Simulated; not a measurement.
LiPb:

```xyz
2
Lattice="3.5220 0.0000 0.0000 0.0000 3.5220 0.0000 0.0000 0.0000 3.5220" Properties=species:S:1:pos:R:3 pbc="T T T"
Pb    0.0000    0.0000    0.0000
Li    1.7610    1.7610    1.7610
```

A run of the program on this cell left the log below. Logs are shortened: lines on timing, memory, paths and dates and some standing lists are left out, and cuts for length are marked.

```text
Warning: RAYON_NUM_THREADS=2 ignored (pool sized by the plan → 2); use --threads N
Engine: dft, aarch64-unknown-linux-gnu
Pseudopotentials: kind: paw
Pseudopotential: Pb, paw, valence charge 14, recommended cutoff 420 eV (normal), Pb.paw
Pseudopotential: Li, paw, valence charge 3, recommended cutoff 420 eV (normal), Li.paw
Functional definition: PBE
  parameter kappa = 0.804
  parameter beta = 0.06672455060314922
  exchange = pbe_x(kappa = kappa, mu = beta*pi^2/3)
  correlation = pbe_c(beta = beta)
Crystal: 2 atoms, lattice volume = 43.689 Å³
Basis set: ecut = 420 eV, 847 PW (Γ), exchange–correlation on 48×48×48 points (8 copies of the dense FFT grid, shifted against one another)
Bands: 13, of which v1, the nominal top of the filled ones, is band 9 counted from 1 (8 counted from 0)
Symmetry: 48 space group operations
Space group: Pm-3m (ITA 221), of the structure as read, at distance tolerance 3.5e-5 Å
k-points: 35 of 512
Non-local potential: Pb, projectors of the file, l = 0: 2, l = 1: 2, l = 2: 2, l = 3: 2
Non-local potential: Li, projectors of the file, l = 0: 3, l = 1: 2, l = 2: 1
PAW form: soft (Blöchl's): semilocal exchange-correlation on the pseudo side does not see the compensation charge
PAW one-centre angular grid: Pb, 590 points (default); XC on 64 Gauss nodes
PAW one-centre angular grid: Li, 110 points (default); XC on 64 Gauss nodes
Initial density: superposition of atomic densities (neutral atoms: chi_scale 0, normalization atom), corrected by the library's trained network
Initial wavefunctions: pseudopotential atomic-orbital guess
Functional: x = pbe(κ = 0.804, μ = 0.2195149727645171), c = pbe(β = 0.06672455060314922)
SCF iter   1: F=—  HF=-12111.624280 eV  |F-HF|=—  |Δ(HF+E_count)|=         —  Δρ=5.37e-4  dr2=3.42e-5  ethr=1.77e-3  ⟨swp⟩=6.1  Hψ=2636  notcnv=0
preconditioner: auto → none  [insulator: Δε(μ)=0.132 eV  Ē_g=17.811 eV  σ=0.100 eV  W_gap=0.54  n_scr=6 (ndim 8)  ℏωp=21.8 eV  f_vac=0.000  D(μ)=1.45/eV (n_scr^D=6)  ε∞_Penn≈2.5]
SCF iter   2: F=—  HF=-12111.623655 eV  |F-HF|=—  |Δ(HF+E_count)|=   6.25e-4  Δρ=4.04e-4  dr2=9.76e-5  ethr=2.01e-7  ⟨swp⟩=3.3  Hψ=1238  notcnv=0
SCF iter   3: F=—  HF=-12111.623635 eV  |F-HF|=—  |Δ(HF+E_count)|=   2.07e-5  Δρ=1.34e-4  dr2=3.96e-6  ethr=2.01e-7  ⟨swp⟩=2.0  Hψ=724  notcnv=0
SCF iter   4: F=—  HF=-12111.623641 eV  |F-HF|=—  |Δ(HF+E_count)|=   5.91e-6  Δρ=4.53e-5  dr2=4.55e-7  ethr=2.33e-8  ⟨swp⟩=2.0  Hψ=712  notcnv=0
iter 5 did not close the SCF: its close was put off for the readings that it lacked (scf_convergence_deferred on its scf_iter line)
SCF iter   5: F=-12111.623641 eV  HF=-12111.623641 eV  |F-HF|=2.13e-8  |Δ(HF+E_count)|=   6.63e-7  Δρ=8.58e-6  dr2=1.63e-8  ethr=2.68e-9  ⟨swp⟩=2.4  Hψ=704  notcnv=0
SCF iter   6: F=-12111.623641 eV  HF=-12111.623641 eV  |F-HF|=7.09e-11  |Δ(HF+E_count)|=   2.79e-8  Δρ=6.42e-7  dr2=1.74e-10  ethr=9.59e-11  ⟨swp⟩=4.1  Hψ=1973  notcnv=0
SCF 1 converged in 6 iterations: F = -12111.623641 eV  dr2 = 1.74e-10
  greatest PAW one-centre occupation: 1.000 electrons in one spin orbital (limit 2), on the Li atom at site 1 (counted from 0), in its partial waves of l = 0
SCF converged after 6 iterations
Free energy (F): -12111.623641 eV
Harris-Foulkes:  -12111.623641 eV  (|F-HF|=7.09e-11)
Internal energy: -12111.616414 eV  (E = F + TS)
E sigma→0 (E₀):  -12111.620027 eV
Entropy (-TS):   -0.007228 eV (-3.614 meV/atom)
Fermi energy:    8.332149 eV
--- Per-component energies (eV) ---
  E_band       = -140.123663
  E_kinetic    = 312.288314
  E_local      = -1235.601509  (includes V_loc(G=0)·N_el)
  E_nonlocal   = 316.256930
  E_hartree    = 481.748747
  E_xc         = -231.388968
  E_vxc        = -146.345920  (∫ρ·V_xc dr)
  E_paw        = -10428.188898  (= ΣΔE_a)
  E_vpaw       = -350.218533  (= ΣTr[D̂ρ^β])
  E_aug_tail   = 0.000064  (compensation charges beyond the density's cutoff)
  E_ewald      = -1326.731093
  E_smearing   = -0.007228  (= −TS)
  E_closure    = -0.000000  (closes the sum)
  Σ components = -12111.623641   (vs F -12111.623641, Δ=0.00e0)
--- Forces (eV/Å), atoms counted from 1 ---
  atom   1  Pb    -0.00000000     0.00000000     0.00000000
  atom   2  Li     0.00000000     0.00000000    -0.00000000
  max |Σ_I F_I| component: 6.29e-30 eV/Å
--- Stress (GPa, compression-positive) ---
        1.567217      -0.000000       0.000000
       -0.000000       1.567217       0.000000
        0.000000       0.000000       1.567217
  P = ⅓ Tr σ = 1.5672 GPa (15.672 kbar)
--- Band table (eV; the first three rows and the last of 35) ---
  k-point 0: bands = ["-38.2713", "-8.5033", "-8.5033", "-8.2481", "-8.2481", "-8.2481", "-2.1518", "10.6984", "10.6984", "10.6984", "13.9538", "14.8875", "14.8875"]
  k-point 1: bands = ["-38.2711", "-8.5011", "-8.4701", "-8.2600", "-8.2600", "-8.2471", "-1.9949", "9.1673", "10.9156", "10.9156", "14.1785", "15.0205", "16.5032"]
  k-point 2: bands = ["-38.2706", "-8.4957", "-8.3904", "-8.2886", "-8.2886", "-8.2446", "-1.5475", "6.9254", "11.5393", "11.5393", "14.2781", "15.4186", "18.4851"]
  k-point 34: bands = ["-38.2677", "-8.4243", "-8.4243", "-8.4243", "-8.1162", "-8.1162", "2.7320", "7.8116", "7.8116", "7.8116", "10.9051", "10.9051", "10.9051"]
```

What input gives this log?

Single point with PBE, no spin polarisation. The files as run (others can give the same):

input.yaml
```yaml
crystal:
  lattice:
    - [3.522, 0.0, 0.0]
    - [0.0, 3.522, 0.0]
    - [0.0, 0.0, 3.522]
  atoms:
    - { symbol: Pb, position: [0.0, 0.0, 0.0] }
    - { symbol: Li, position: [0.5, 0.5, 0.5] }
hamiltonian:
  xc: pbe
  pseudopotentials: { kind: paw }
kpoints:
  mp_grid: { grid: [8, 8, 8] }
scf:
  occupations: { method: gaussian, width: 0.1 }
output:
  forces: true
  stress: true
  eigenvalues: true
```

Potentials or basis: built-in PAW.
Launch:
```console
$ dft run input.yaml --threads 2 --pin off --max-ram 5632MiB --backend cpu --events-out ev --progress --plain --runs-dir out
```

Timing: the PBE single point behind this (2 atoms in its input) took 0.78 s on 2 threads of Arm Neoverse V1, with a peak memory of 0.29 GiB. The host was shared, so the time is rough. The program was a development build.
